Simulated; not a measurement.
SbPt:

```
Pt Sb
1.0
     4.12000    0.00000    0.00000
    -2.06000    3.56802    0.00000
     0.00000    0.00000    5.47000
Pt Sb
2 2
Direct
  0.00000 0.00000 0.50000
  0.00000 0.00000 0.00000
  0.66667 0.33333 0.75000
  0.33333 0.66667 0.25000
```

Base run:

| Quantity | Value |
| --- | --- |
| Program | unnamed code |
| Functional | PBEsol |
| Potentials or basis | all-electron LAPW, scalar-relativistic |
| Cutoff | 279 eV |
| Density cutoff | 1117 eV |
| Basis error allowed | 0.001 eV/atom |
| k mesh | 8 × 8 × 5 |
| Occupations | fermi-dirac, width 0.05 eV |
| Spin | no spin polarisation |

Its results: pressure 3.6 GPa.

Question: The run is repeated on the same cell with these changes: functional from PBEsol to r2SCAN; basis error allowed from 0.001 eV/atom to 0.002 eV/atom. What comes out?

Answer: Pressure 5.8 GPa.

Not every run made on this cell is shown here.

Time and hardware: of two timed runs behind this (inputs of 4 atoms), the shorter took 31 s of wall time and the longer 60 s, on 2 threads of AMD EPYC (Zen 3) or Arm Neoverse V1. The hosts were shared, and the program was a development build.
